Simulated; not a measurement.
## Compressing CsBi$_{2}$: a fit and a missing row

CsBi$_{2}$, Fd-3m, a = 9.818 Å. The structure is a Materials Project entry; whether it is the stable form wasn't checked. The program: PBE, PAW, 420 eV, Γ-centred 6×6×6 mesh on 6 atoms, Gaussian smearing 0.10 eV; no spin polarisation. Symmetry fixes shape and atoms, so the cell is only scaled; pressure is positive in compression.

```tsv
V (Å³/atom)	P (GPa)
34.701	?
35.884	3.24
37.067	1.98
38.250	0.91
39.433	0.00
40.616	-0.76
41.799	-1.41
43.376	-2.11
```

Problem. Take V0 = 39.433 Å³/atom, fit the third-order Birch–Murnaghan form to the other rows, and predict the missing pressure.

Solution. With the Eulerian strain f = ½[(V0/V)^(2/3) − 1] and y = P/[3f(1 + 2f)^(5/2)], the form is the line y = B0 + 1.5 B0 (B0′ − 4) f. Rows (f, y): 0.03245, 28.44; 0.02106, 28.27; 0.01026, 28.10; -0.00976, 27.27; -0.01905, 27.19; -0.03078, 26.78. Means f = 0.0006967, y = 27.675; Σ(Δf)² = 0.003004, ΣΔfΔy = 0.08246; the slope is their ratio. y = 27.66 + 27.44 f GPa, so B0 = 27.7 GPa and B0′ = 4 + 2 × (27.44)/(3 × 27.66) = 4.66. At V = 34.701, f = 0.04448, y = 28.881 and P = 4.77 GPa. The run gave 4.75 GPa, so the fit is 0.02 GPa too high, a small miss on the scale of the series.

Spin–orbit coupling is left out, which can shift energies with elements as heavy as these.

Cost: 8 runs of about 1.5 core-minutes in all, on AMD EPYC 7B13 (Zen 3) (shared hosts).